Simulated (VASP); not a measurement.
# TiH2 (I4/mmm) in VASP: further runs

The runs below take TiH2 through single point, with PBE.

Program: VASP 6.6.1. These are calculated values, not measurements. Logs are shortened: lines on timing, memory, paths and dates and some standing lists are left out, and cuts for length are marked.

### 1 The crystal as given

The structure is tetragonal, space group I4/mmm (No. 139). Conventional cell: a = 3.193 Å, b = 3.193 Å, c = 4.267 Å, α = 90.00°, β = 90.00°, γ = 90.00°. Around Ti (site symmetry 4/mmm) lie 8 H at 1.92 Å. Around H (site symmetry -4m2) lie 4 Ti at 1.92 Å and 2 H at 2.13 Å.

### 2 Single point, PBE

Input file INCAR:

```
PREC = Accurate
ENCUT = 250
EDIFF = 1E-6
ISMEAR = 0
SIGMA = 0.05
LREAL = False
LASPH = True
NELM = 100
ALGO = Normal
ISIF = 2
LWAVE = False
LCHARG = False
GGA = PE
ADDGRID = False
```

Input file KPOINTS:

```
regular mesh
0
Gamma
  7 7 7
```

Input file POSCAR:

```
TiH2
1.0
   -1.5965000000      1.5965000000      2.1335000000
    1.5965000000     -1.5965000000      2.1335000000
    1.5965000000      1.5965000000     -2.1335000000
Ti H
1 2
Direct
    0.0000000000      0.0000000000      0.0000000000
    0.2500000000      0.7500000000      0.5000000000
    0.7500000000      0.2500000000      0.5000000000
```

Potentials or basis: VASP PAW PBE potentials, release 64 (Ti_sv, H).

Run with:

```console
$ cat potpaw_PBE.64/Ti_sv/POTCAR potpaw_PBE.64/H/POTCAR > POTCAR
$ mpirun -np 1 vasp_std > vasp.out
```

OUTCAR:

```text
PREC = Accurate
   ENCUT = 250
   EDIFF = 1E-6
   ISMEAR = 0
   LREAL = False
   LASPH = True
   NELM = 100
   ISIF = 2
   GGA = PE

 Found     40 irreducible k-points:

 Following reciprocal coordinates:
            Coordinates               Weight
  0.000000  0.000000  0.000000      1.000000
  0.142857  0.000000 -0.000000      8.000000
  0.285714  0.000000 -0.000000      8.000000
  0.428571  0.000000 -0.000000      8.000000
  0.142857  0.142857 -0.000000      8.000000
  0.285714  0.142857 -0.000000     16.000000
   k-points           NKPTS =     40   k-points in BZ     NKDIM =     40   number of bands    NBANDS=     11
   number of dos      NEDOS =    301   number of ions     NIONS =      3
   total plane-waves  NPLWV =   4096
   dimension x,y,z NGX =    16 NGY =   16 NGZ =   16
   dimension x,y,z NGXF=    32 NGYF=   32 NGZF=   32
   ions per type =               1   2
   NGX,Y,Z   is equivalent  to a cutoff of   8.56,  8.56,  8.56 a.u.
   NGXF,Y,Z  is equivalent  to a cutoff of  17.13, 17.13, 17.13 a.u.
 SYSTEM =  unknown system
   PREC   = accura    normal or accurate (medium, high low for compatibility)
   ISTART =      0    job   : 0-new  1-cont  2-samecut
   ICHARG =      2    charge: 1-file 2-atom 10-const
   ISPIN  =      1    spin polarized calculation?
   LNONCOLLINEAR =      F non collinear calculations
   LSORBIT =      F    spin-orbit coupling
   LASPH  =      T    aspherical Exc in radial PAW
   ENCUT  =  250.0 eV  18.37 Ry    4.29 a.u.   4.00  4.00  4.00*2*pi/ulx,y,z
   NELM   =    100;   NELMIN=  2; NELMDL= -5     # of ELM steps
   EDIFF  = 0.1E-05   stopping-criterion for ELM
   LREAL  =      F    real-space projection
   EDIFFG = 0.1E-04   stopping-criterion for IOM
   NSW    =      0    number of steps for IOM
   IBRION =     -1    ionic relax: 0-MD 1-quasi-New 2-CG
   NFREE  =      0    steps in history (QN), initial steepest desc. (CG)
   ISIF   =      2    stress and relaxation
   ISYM   =      2    0-nonsym 1-usesym 2-fastsym
   POTIM  = 0.5000    time-step for ionic-motion
   TEBEG  =    0.0;   TEEND  =   0.0 temperature during run
   PSTRESS=    0.0 pullay stress
   NELECT =      14.0000    total number of electrons
   NUPDOWN=      -1.0000    fix difference up-down
   EMIN   =  10.00;   EMAX   =-10.00  energy-range for DOS
   EFERMI =   0.00;   METHOD = LEGACY
   ISMEAR =     0;   SIGMA  =   0.05  broadening in eV -4-tet -1-fermi 0-gaus
   EFERMI_NEDOS =   21; number of points for ismear=-14 and -15
   IALGO  =     38    algorithm
   IMIX   =      4    mixing-type and parameters
     AMIX     =   0.40;   BMIX     =  1.00
     AMIX_MAG =   1.60;   BMIX_MAG =  1.00
  volume/ion in A,a.u.               =       7.25        48.93
  Fermi-wavevector in a.u.,A,eV,Ry     =   1.413472  2.671076 27.183139  1.997904
  Thomas-Fermi vector in A             =   2.535114
   LORBIT       =      0    0 simple, 1 ext, 2 COOP (PROOUT), +10 PAW based schemes
   GGA     = PE    functional components
   LHFCALC =     F    Hartree Fock is set to
   AEXX    =    0.0000 exact exchange contribution
   IVDW    =     0    specifies the selected vdW correction
   LEPSILON=     F    determine dielectric tensor
   LRPA    =     F    only Hartree local field effects (RPA)
 non-spin polarized calculation
 Gauss-broadening in eV      SIGMA  =   0.05
  energy-cutoff  :      250.00
  volume of cell :       21.75
 maximum number of plane-waves:       203
   NGX =  7   NGY =  7   NGZ =  7

 number of electron      13.9999991 magnetization

 Free energy of the ion-electron system (eV)
  ---------------------------------------------------
  ext. energy  EPLUGINS =         0.00000000
  ---------------------------------------------------
  free energy    TOTEN  =       -15.99784001 eV

  energy without entropy =      -15.99578786  energy(sigma->0) =      -15.99681393

 E-fermi :   7.7594     XC(G=0): -11.5350

 val. band max:        7.7509240584   @ k =  -0.1429   0.1429   0.0000
 cond. band min:       7.7685854070   @ k =   0.1429   0.0000  -0.0000
 fundamental gap:      0.0176613486
 Fermi energy:         7.7593644102

 k-point     1 :       0.0000    0.0000    0.0000
  band No.  band energies     occupation
      1     -49.5246      2.00000
      2     -25.6171      2.00000
      3     -25.6171      2.00000
      4     -25.6048      2.00000
      5      -2.6893      2.00000
      6       7.3988      2.00000
      7       7.3988      2.00000
      8       7.6885      1.95490
      9       8.3398      0.00000
     10       9.0150      0.00000
     11       9.4106      0.00000

 k-point     2 :       0.1429    0.0000   -0.0000
  band No.  band energies     occupation
      1     -49.5149      2.00000
      2     -25.6883      2.00000
      3     -25.6290      2.00000
      4     -25.6157      2.00000
      5      -2.2035      2.00000
      6       5.4271      2.00000
      7       7.5580      2.00000
      8       7.7686      0.79424
      9       8.9562      0.00000
     10       9.2858      0.00000
     11      10.6936      0.00000

 k-point     3 :       0.2857    0.0000   -0.0000
  band No.  band energies     occupation
      1     -49.4912      2.00000
      2     -25.8537      2.00000
      3     -25.6556      2.00000
      4     -25.6310      2.00000
      5      -0.9735      2.00000
      6       3.6655      2.00000
      7       7.6061      1.99999
      8       7.9596      0.00000
      9       9.2878      0.00000
     10       9.3542      0.00000
     11      12.6669      0.00000

 k-point     4 :       0.4286    0.0000   -0.0000
  band No.  band energies     occupation
      1     -49.4718      2.00000
      2     -25.9834      2.00000
      3     -25.6769      2.00000
      4     -25.6430      2.00000
      5       0.2813      2.00000
      6       2.7207      2.00000
      7       7.4117      2.00000
      8       7.8426      0.01850
      9       9.8163      0.00000
     10       9.9674      0.00000
     11      12.6642      0.00000

 k-point     5 :       0.1429    0.1429   -0.0000
  band No.  band energies     occupation
      1     -49.4996      2.00000
      2     -25.7748      2.00000
      3     -25.6692      2.00000
      4     -25.6231      2.00000
      5      -1.4387      2.00000
      6       4.1456      2.00000
      7       7.6132      1.99996
      8       8.0347      0.00000
      9       8.8014      0.00000
     10       9.4436      0.00000
     11      12.2546      0.00000

 k-point     6 :       0.2857    0.1429   -0.0000
  band No.  band energies     occupation
      1     -49.4773      2.00000
      2     -25.9018      2.00000
      3     -25.7138      2.00000
      4     -25.6420      2.00000
      5      -0.0877      2.00000
      6       2.9521      2.00000
      7       7.2643      2.00000
      8       8.1818      0.00000
      9       9.0612      0.00000
     10      10.1049      0.00000
     11      13.0595      0.00000

 [... further k-points ...]

------------------------ aborting loop because EDIFF is reached ----------------------------------------

  FORCE on cell =-STRESS in cart. coord.  units (eV):
  Direction    XX          YY          ZZ          XY          YZ          ZX
  --------------------------------------------------------------------------------------
  -------------------------------------------------------------------------------------
  Total       -1.1583793     -1.1583793     -1.3386778      0.0000000      0.0000000      0.0000000
  in kB      -85.3239381    -85.3239381    -98.6043701      0.0000000      0.0000000      0.0000000
  external PRESSURE =     -89.7507488 kB  Pullay stress =       0.0000000 kB

 VOLUME and BASIS-vectors are now :
 -----------------------------------------------------------------------------
  energy-cutoff  :      250.00
  volume of cell :       21.75
      direct lattice vectors                 reciprocal lattice vectors
    -1.596500000  1.596500000  2.133500000     0.000000000  0.313185092  0.234356691
     1.596500000 -1.596500000  2.133500000     0.313185092  0.000000000  0.234356691
     1.596500000  1.596500000 -2.133500000     0.313185092  0.313185092  0.000000000

 POSITION                                       TOTAL-FORCE (eV/Angst)
 -----------------------------------------------------------------------------------
      0.00000      0.00000      0.00000        -0.000000     -0.000000     -0.000000
      1.59650     -0.00000      1.06675        -0.000000      0.000000      0.000000
     -0.00000      1.59650      1.06675         0.000000     -0.000000      0.000000
 -----------------------------------------------------------------------------------
    total drift:                                0.000000     -0.000000     -0.000000

  FREE ENERGIE OF THE ION-ELECTRON SYSTEM (eV)
  ---------------------------------------------------
  free  energy   TOTEN  =       -15.9978400126 eV

  energy  without entropy=      -15.9957878560  energy(sigma->0) =      -15.99681393
```

Wall time 3.6 s (1 thread of Intel Xeon Platinum 8259CL at 2.50GHz (Skylake/Cascade Lake), shared host); peak memory 0.11 GiB.

The run converged, but a check on its numbers failed (symmetry, net force, bounds or a known fault of this set-up), so they aren't taken as properties of the crystal.

Caveat: the k mesh is coarse (spacing up to 0.40 Å⁻¹), so the values aren't converged; the cutoff lies under the usual one of these potentials, so the numbers hold a large basis-set error.

### 3 Single point, PBE

INCAR is that of step 2.

KPOINTS is that of step 2.

Input file POSCAR:

```
TiH2
1.0
   -1.5965000000      1.5965000000      2.1335000000
    1.5965000000     -1.5965000000      2.1335000000
    1.5965000000      1.5965000000     -2.1335000000
Ti H
1 2
Direct
   -0.0329690000     -0.0137000000      0.0022820000
    0.2287160000      0.7061570000      0.4564210000
    0.7550010000      0.2763270000      0.5215660000
```

Potentials or basis: VASP PAW PBE potentials, release 64 (Ti_sv, H).

Run with:

```console
$ cat potpaw_PBE.64/Ti_sv/POTCAR potpaw_PBE.64/H/POTCAR > POTCAR
$ mpirun -np 1 vasp_std > vasp.out
```

It took 8 s on 1 thread of Intel Xeon Platinum 8259CL at 2.50GHz (Skylake/Cascade Lake), shared host; peak memory 0.12 GiB.

The run converged, but a check on its numbers failed (symmetry, net force, bounds or a known fault of this set-up), so they aren't taken as properties of the crystal.

Caveat: the k mesh is coarse (spacing up to 0.40 Å⁻¹), so the values aren't converged; the cutoff lies under the usual one of these potentials, so the numbers hold a large basis-set error.

### 4 Single point, PBE

Changes to INCAR since step 3:

```diff
@@ -1,3 +1,3 @@
 PREC = Accurate
-ENCUT = 250
+ENCUT = 500
 EDIFF = 1E-6
```

Input file KPOINTS:

```
regular mesh
0
Gamma
  5 5 5
```

Input file POSCAR:

```
TiH2
1.0
   -1.5965000000      1.5965000000      2.1335000000
    1.5965000000     -1.5965000000      2.1335000000
    1.5965000000      1.5965000000     -2.1335000000
Ti H
1 2
Direct
    0.0000000000      0.0000000000      0.0000000000
    0.2500000000      0.7500000000      0.5000000000
    0.7500000000      0.2500000000      0.5000000000
```

Run with:

```console
$ cat potpaw_PBE.64/Ti_sv/POTCAR potpaw_PBE.64/H/POTCAR > POTCAR
$ mpirun -np 1 vasp_std > vasp.out
```

Run time: 4.7 s. Hardware: 1 thread of Intel Xeon Platinum 8259CL at 2.50GHz (Skylake/Cascade Lake), shared host; peak memory 0.13 GiB.

These settings aren't checked as converged: the numbers below hold their error.

What came out:

```
Free energy            : -16.0815 eV
Pressure               : -1.3 GPa
Band gap on the k mesh : none (metal or under the smearing width)
```

Caveat: the k mesh is coarse (spacing up to 0.56 Å⁻¹), so the values aren't converged.

### 5 Single point, PBE

INCAR is that of step 4.

KPOINTS is that of step 4.

Input file POSCAR:

```
TiH2
1.0
   -1.5965000000      1.5965000000      2.1335000000
    1.5965000000     -1.5965000000      2.1335000000
    1.5965000000      1.5965000000     -2.1335000000
Ti H
1 2
Direct
   -0.0329690000     -0.0137000000      0.0022820000
    0.2287160000      0.7061570000      0.4564210000
    0.7550010000      0.2763270000      0.5215660000
```

Run with:

```console
$ cat potpaw_PBE.64/Ti_sv/POTCAR potpaw_PBE.64/H/POTCAR > POTCAR
$ mpirun -np 1 vasp_std > vasp.out
```

Run time: 9.7 s. Hardware: 1 thread of Intel Xeon Platinum 8259CL at 2.50GHz (Skylake/Cascade Lake), shared host; peak memory 0.14 GiB.

The run converged, but some of its settings lie outside the range that counts as converged, so its numbers aren't taken as properties of the crystal.

Results:

| Item | Value |
| --- | --- |
| Free energy | -15.9889 eV |
| Pressure | -0.1 GPa |
| Largest force | 0.736 eV/Å |
| Band gap on the k mesh | none (metal or under the smearing width) |

Caveat: the k mesh is coarse (spacing up to 0.56 Å⁻¹), so the values aren't converged.

### 6 Single point, PBE

Changes to INCAR since step 5:

```diff
@@ -1,3 +1,3 @@
 PREC = Accurate
-ENCUT = 500
+ENCUT = 400
 EDIFF = 1E-6
```

Input file KPOINTS:

```
regular mesh
0
Gamma
  6 6 6
```

Input file POSCAR:

```
TiH2
1.0
   -1.5965000000      1.5965000000      2.1335000000
    1.5965000000     -1.5965000000      2.1335000000
    1.5965000000      1.5965000000     -2.1335000000
Ti H
1 2
Direct
    0.0000000000      0.0000000000      0.0000000000
    0.2500000000      0.7500000000      0.5000000000
    0.7500000000      0.2500000000      0.5000000000
```

Potentials or basis: VASP PAW PBE potentials, release 64 (Ti_sv, H).

Run with:

```console
$ cat potpaw_PBE.64/Ti_sv/POTCAR potpaw_PBE.64/H/POTCAR > POTCAR
$ mpirun -np 1 vasp_std > vasp.out
```

Run time: 5.4 s. Hardware: 1 thread of Intel Xeon Platinum 8259CL at 2.50GHz (Skylake/Cascade Lake), shared host; peak memory 0.12 GiB.

These settings aren't checked as converged: the numbers below hold their error.

Results:

```
Free energy            : -16.0626 eV
Pressure               : -2.2 GPa
Band gap on the k mesh : none (metal or under the smearing width)
```

Caveat: the k mesh is coarse (spacing up to 0.46 Å⁻¹), so the values aren't converged.

### 7 For comparison

An earlier run on the cell as given: functional PBE; potentials or basis VASP PAW PBE potentials, release 64 (Ti_sv, H); cutoff 520 eV; k mesh 12 × 12 × 12; occupations fermi-dirac, width 0.05 eV; no spin polarisation.

* Pressure: -1.0 GPa
* Band gap on the k mesh: none (metal or under the smearing width)
